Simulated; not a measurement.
## NaPd₃O₄: field gradients at two levels of theory

Cell: a computed structure from the Materials Project (it need not be an observed phase), atoms as given.

```cif
data_NaPd3O4
_symmetry_space_group_name_H-M 'Pm-3n'
_symmetry_Int_Tables_number 223
_cell_length_a 5.6692
_cell_length_b 5.6692
_cell_length_c 5.6692
_cell_angle_alpha 90.000
_cell_angle_beta 90.000
_cell_angle_gamma 90.000
loop_
_atom_site_label
_atom_site_type_symbol
_atom_site_symmetry_multiplicity
_atom_site_Wyckoff_symbol
_atom_site_fract_x
_atom_site_fract_y
_atom_site_fract_z
Na Na 2 a 0.5000 0.5000 0.5000
Pd Pd 6 c 0.7500 0.0000 0.5000
O O 8 e 0.7500 0.2500 0.2500
```

One atom of each set is listed.

First run. Computed with an electronic-structure code: DFT, PBE, plane waves and PAW, scalar-relativistic, 420 eV cutoff, Γ-centred 6×6×6 k-points, Fermi–Dirac smearing 0.05 eV.

| site | V_zz (10²¹ V/m²) | η |
| --- | --- | --- |
| Pd | 0.97 | 0.00 |
| O | -15.13 | 0.00 |

Second run. The same atoms and settings, except that the functional is r2SCAN and the cutoff is 500 eV.

Q: Given the first result, estimate the second.

A: 

| site | V_zz | η | change of V_zz |
| --- | --- | --- | --- |
| Pd | 1.96 | 0.00 | +0.99 |
| O | -15.53 | 0.00 | -0.40 |

The largest change of V_zz is on Pd, from 0.97 to 1.96. In per cent, |V_zz| changes by +3 on O (all sites that start above 2). Sites without a gradient aren't listed.

The run finds no gap above 0.1 eV (a metal, or nearly one), so the gradients can move by 10 % or more with the k-mesh. Without spin–orbit coupling (the program notes it for Pd) the gradients can shift by some per cent, and by up to a factor of two, as the program warns. With these PAW files V_zz is typically within 2 to 3 % of all-electron values, but misses above 10 % occur on Pd.
For the first run: At this cell the PBE pressure is 6 GPa, so with PBE the cell would grow if it were relaxed. The entry's cell may itself be off.

Of two timed runs behind this (inputs of 16 atoms), the shorter took 43 s of wall time and the longer 80 s, on one thread of Arm Neoverse V1. Launch command: `dft run input.yaml --threads 1 --pin off --max-ram 2560MiB --backend cpu --events-out ev --progress --plain --runs-dir out`. The hosts were shared, so the times are rough. The program was a development build.
